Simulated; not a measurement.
**RbAu: response to uniaxial strain along c**

An exercise on one series of results from a longer session: the logs are not shown, and one member is left open.

Program: an electronic-structure code. Level of theory: DFT r2SCAN, scalar-relativistic, plane waves, PAW. These are calculated values, not measurements.

## The system as given

It takes space group Pm-3m (No. 221, cubic). Conventional cell: a = 4.098 Å, b = 4.098 Å, c = 4.098 Å, α = 90.00°, β = 90.00°, γ = 90.00°. Rb (site symmetry m-3m) is surrounded by 8 Au at 3.55 Å. Au (site symmetry m-3m) has 8 Rb at 3.55 Å as nearest neighbours.

Coordinates:

```
Rb Au
1.0
     4.09800    0.00000    0.00000
     0.00000    4.09800    0.00000
     0.00000    0.00000    4.09800
Rb Au
1 1
Direct
  0.50000 0.50000 0.50000
  0.00000 0.00000 0.00000
```

Source of the structure: the Crystallography Open Database.

Set-up of the first run:

(A quick probe on a coarse mesh, which set the mesh and smearing, is not shown.)

input.yaml

```yaml
crystal:
  lattice:
    - [4.098, 0.0, 0.0]
    - [0.0, 4.098, 0.0]
    - [0.0, 0.0, 4.098]
  atoms:
    - { symbol: Rb, position: [0.5, 0.5, 0.5] }
    - { symbol: Au, position: [0.0, 0.0, 0.0] }
basis:
  ecutwfc: 500
kpoints:
  mp_grid: { grid: [10, 10, 10] }
hamiltonian:
  xc: r2scan
scf:
  occupations: { method: gaussian, width: 0.02 }
output:
  forces: true
  stress: true
  eigenvalues: true
relax:
  adjacent_minimum: "off"
  f_tol: 0.005
  max_steps: 80
  cell: { stress_tol: 0.05 }
```

Steps of the session up to this table: Full relaxation; Zero strain; Band edges over the zone; Strain -1.5 %; The gap over the whole zone at -1.5 %; Strain +1.5 %; The gap over the whole zone at +1.5 %; Strain -3.0 %; The gap over the whole zone at -3.0 %; Strain +3.0 %; Seeking the band edges at +3.0 %; At -4.5 %; Seeking the band edges at -4.5 %; The cell strained by +4.5 %; Band edges over the zone at +4.5 %.

One table of the session follows, with a row left open; its other results are not shown here.

Lengths are those of the vectors of the cell that was run; stresses in GPa:

```
strain (%)  ΔE (meV/atom)  a (Å)  b (Å)  c (Å)
      -4.5            4.0  4.154  4.154  3.914
      -3.0            1.8  4.131  4.131  3.975
      -1.5            0.4  4.113  4.113  4.037
      +0.0            0.0  4.098  4.098  4.098
      +1.5              ?      ?      ?      ?
      +3.0            1.8  4.065  4.065  4.221
      +4.5            4.1  4.041  4.041  4.282
```

**Question.** Estimate the row for strain (%) = +1.5.

Worked estimate for «ΔE (meV/atom)». A straight line through the neighbours (0.0, 0.0) and (3.0, 1.8) gives 0.0 + (1.8 − 0.0) × (1.5 − 0.0) / (3.0 − 0.0) = 0.9; a parabola fitted to 4 rows on both sides gives 0.4.

**Answer.** ΔE (meV/atom): 0.5; a (Å): 4.083; b (Å): 4.083; c (Å): 4.159. In «ΔE (meV/atom)» the line misses by +0.4 and the parabola by -0.1.

ΔE is over the unstrained cell. Stress in GPa, positive in compression, on the Cartesian axes of the input.

Time and hardware: 16 timed runs behind this (inputs of 2 atoms) needed 4.7 to 79 s of wall time each (median 28 s), on one thread of Arm Neoverse N1 or Arm Neoverse V1 (where recorded). Of these: r2SCAN single point (2 runs), 4.7 to 9.4 s each; r2SCAN cell relaxation (7 runs), 19 to 79 s each. The times give a sense of scale, and aren't a controlled comparison. Some hosts were shared with other jobs. The program was a development build.
